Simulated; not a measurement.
# GePt3: how settings move the results

An exercise on one series of results from a longer session: the logs are not shown, and one member is left open.

Computed with an electronic-structure code (DFT PBE, scalar-relativistic, plane waves, PAW, unless a step's input says otherwise).

1 further run of the same task is left out (it didn't finish). Runs told in other sessions of the task aren't counted.

## The starting structure

Symmetry: C2/m, No. 12, monoclinic system. The conventional cell has a = 7.830 Å, b = 7.825 Å, c = 5.588 Å, α = 90.00°, β = 134.36°, γ = 90.00°. Ge (site symmetry m) has 8 Pt at 2.49 to 2.78 Å in its first shell of neighbours. Around Pt (site symmetry 2) lie 4 Ge at 2.76 to 2.78 Å and 8 Pt at 2.83 to 2.84 Å. Pt (site symmetry m) is surrounded by 2 Ge at 2.49 to 2.50 Å and 8 Pt at 2.83 to 2.84 Å. Pt (site symmetry 2) has 2 Ge at 2.50 Å and 8 Pt at 2.83 to 2.84 Å in its first shell of neighbours.

Cell or atoms stand a little off a more symmetric structure (I4/mcm at a tolerance of 0.3 Å), so results at this geometry aren't those of that ideal crystal.

Structure file:

```cif
data_structure
_symmetry_space_group_name_H-M 'P 1'
_symmetry_Int_Tables_number 1
_cell_length_a 5.5349
_cell_length_b 5.5349
_cell_length_c 5.5883
_cell_angle_alpha 119.640
_cell_angle_beta 119.640
_cell_angle_gamma 89.960
_cell_volume 122.40
loop_
_atom_site_label
_atom_site_type_symbol
_atom_site_fract_x
_atom_site_fract_y
_atom_site_fract_z
_atom_site_occupancy
Ge1 Ge 0.25129 0.25129 0.50012 1
Ge2 Ge 0.74871 0.74871 0.49988 1
Pt1 Pt 0.25080 0.74920 0.50000 1
Pt2 Pt 0.74920 0.25080 0.50000 1
Pt3 Pt 0.69280 0.69280 0.00227 1
Pt4 Pt 0.30720 0.30720 0.99773 1
Pt5 Pt 0.80842 0.19158 0.00000 1
Pt6 Pt 0.19158 0.80842 0.00000 1
```

The structure comes from the Materials Project (structure only); it is used as listed.

## The base input

input.yaml reads:

```yaml
crystal:
  lattice:
    - [3.9151027335, -3.9123824958, 0.0]
    - [3.9151027335, 3.9123824958, 0.0]
    - [-3.9070935494, 0.0, 3.9954103287]
  atoms:
    - { symbol: Ge, position: [0.25128952, 0.25128952, 0.50011858] }
    - { symbol: Ge, position: [0.74871048, 0.74871048, 0.49988142] }
    - { symbol: Pt, position: [0.25079966, 0.74920034, 0.5] }
    - { symbol: Pt, position: [0.74920034, 0.25079966, 0.5] }
    - { symbol: Pt, position: [0.69280135, 0.69280135, 0.0022675] }
    - { symbol: Pt, position: [0.30719865, 0.30719865, 0.9977325] }
    - { symbol: Pt, position: [0.8084247, 0.1915753, 0.0] }
    - { symbol: Pt, position: [0.1915753, 0.8084247, 0.0] }
basis:
  ecutwfc: 420
kpoints:
  mp_grid: { grid: [8, 8, 10] }
hamiltonian:
  xc: pbe
scf:
  occupations: { method: gaussian, width: 0.1 }
output:
  forces: true
  stress: true
  eigenvalues: true
  populations: true
  write_density: true
  write_potential: true
  elf: true
  volumetric_format: npy
```

Its results, from an earlier run: -10466.3128 eV/atom at zero smearing, pressure 5.23 GPa, largest force 0.174 eV/Å, no gap on the mesh, in 7 SCF cycles and 2 min.

The first run:

input.yaml reads:

```yaml
crystal:
  lattice:
    - [3.9151027335, -3.9123824958, 0.0]
    - [3.9151027335, 3.9123824958, 0.0]
    - [-3.9070935494, 0.0, 3.9954103287]
  atoms:
    - { symbol: Ge, position: [0.25128952, 0.25128952, 0.50011858] }
    - { symbol: Ge, position: [0.74871048, 0.74871048, 0.49988142] }
    - { symbol: Pt, position: [0.25079966, 0.74920034, 0.5] }
    - { symbol: Pt, position: [0.74920034, 0.25079966, 0.5] }
    - { symbol: Pt, position: [0.69280135, 0.69280135, 0.0022675] }
    - { symbol: Pt, position: [0.30719865, 0.30719865, 0.9977325] }
    - { symbol: Pt, position: [0.8084247, 0.1915753, 0.0] }
    - { symbol: Pt, position: [0.1915753, 0.8084247, 0.0] }
basis:
  ecutwfc: 420
kpoints:
  mp_grid: { grid: [1, 1, 1] }
hamiltonian:
  xc: pbe
scf:
  occupations: { method: gaussian, width: 0.1 }
output:
  forces: true
  stress: true
  eigenvalues: true
```

The run is started by

```bash
> dft run input.yaml --threads 2 --pin off --max-ram 5120MiB --backend cpu --events-out ev --progress --plain --runs-dir out
```

Steps of the session up to this table: K-point mesh: 1×1×1; K-point mesh: 2×2×2; K-point mesh: 2×2×4; K-point mesh: 4×4×4; K-point mesh: 4×4×6; K-point mesh: 6×6×6; K-point mesh set to 8×8×8; K-point mesh: 10×10×10; K-point mesh set to 10×10×12; K-point mesh: 12×12×14.

One of the session's tables, all rows but one given; the rest of the session is left out.

It belongs to the step «The sweep of the k-point mesh side by side». 

```
    mesh  ΔE (meV/atom)  pressure (GPa)  largest change of a force component (eV/Å)
   1×1×1           1451            7.88                                       6.729
   2×2×2           22.2            6.92                                       0.526
   2×2×4           20.7            5.89                                       0.370
   4×4×4           3.57            5.27                                       0.026
   4×4×6           2.65            5.23                                       0.032
   6×6×6              ?               ?                                           ?
   8×8×8          -0.19            5.23                                       0.003
  8×8×10          -0.02            5.23                                       0.007
10×10×10          -0.07            5.23                                       0.001
10×10×12          -0.09            5.23                                       0.001
12×12×14           0.00            5.22                                       0.000
```

**Question.** Estimate the row for 6×6×6.

As computed: ΔE (meV/atom): 0.10; pressure (GPa): 5.27; largest change of a force component (eV/Å): 0.007. In the column «ΔE (meV/atom)» it lies between 12×12×14 (0.00) and 4×4×6 (2.65).

Caveats from the session: The error changes sign along the series, since a k mesh isn't variational, and a metal needs dense meshes to resolve its Fermi surface.

Time and hardware: 11 of the runs behind this (PBE single point; inputs of 8 atoms) took 2.4 s to 4.3 min of wall time each (median 31 s), on 2 threads of Intel Xeon at 2.5 GHz (Skylake/Cascade Lake). The hosts were shared, so the times are rough. The program was a development build.
